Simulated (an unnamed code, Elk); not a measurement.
**Core levels of Ag**

```
Ag
1.0
     2.93000    0.00000    0.00000
    -1.46500    2.53745    0.00000
     0.00000    0.00000    4.79000
Ag
2
Cartesian
  0.0000 1.6916 1.1975
  1.4650 0.8458 3.5925
```

Atom numbers follow the list: Ag1, Ag2.

The cell is COD entry 1509145, as deposited and not checked against the literature; nothing was relaxed.

These are results of DFT, PBE, all-electron APW+lo, Dirac cores, scalar-relativistic bands in Elk 11.2.3 with local patches, not measurements.

Settings: a Γ-centred 11×11×6 k mesh, Fermi–Dirac smearing of 0.0816 eV, R·Kmax = 8 on the mean sphere radius, lmax = 10, no spin polarisation; the unnamed code's LAPW agrees with Elk's plain run of this crystal in finding no gap (where the two part, Elk's levels and gaps are left out).

Levels are Kohn–Sham eigenvalues in eV below the Fermi level. Cores are solved by the Dirac equation on point nuclei, without Breit or QED terms; the bands are scalar-relativistic. These are initial-state values: measured binding energies are usually larger (except deep s levels of the heaviest atoms), while splittings and shifts carry over better.

Problem. List the core levels of Ag1.

Solution. 1s 25313.3, 2s 3723.8, 2p1/2 3460.2, 2p3/2 3284.9, 3s 680.37, 3p1/2 575.54, 3p3/2 544.59, 3d3/2 359.08, 3d5/2 352.85.

Problem. What are the spin–orbit splittings of the core shells of Ag1?

Solution. 2p 175.3 eV, 3p 30.9 eV, 3d 6.2 eV.

Shifts from these values (positive: deeper below the Fermi level) under changes of the run:

```json
{"change": "functional LDA", "Ag1 1s (eV)": "-31.68", "Ag1 3d5/2 (eV)": "+0.15"}
{"change": "volume scaled by 0.95", "Ag1 1s (eV)": "+0.11", "Ag1 3d5/2 (eV)": "+0.13"}
{"change": "functional PBEsol", "Ag1 1s (eV)": "?", "Ag1 3d5/2 (eV)": "?"}
{"change": "volume scaled by 1.05", "Ag1 1s (eV)": "-0.10", "Ag1 3d5/2 (eV)": "-0.12"}
```

Problem. Fill in "Ag1 3d5/2 (eV)" for the row "functional PBEsol".

Solution. -0.02.

Problem. Fill in "Ag1 1s (eV)" for the row "functional PBEsol".

Solution. -14.15.

Wall-clock times with 2 atoms in the input: unnamed code, 38 s, on one thread (where recorded). Some hosts were shared with other jobs. The unnamed code was a development build.
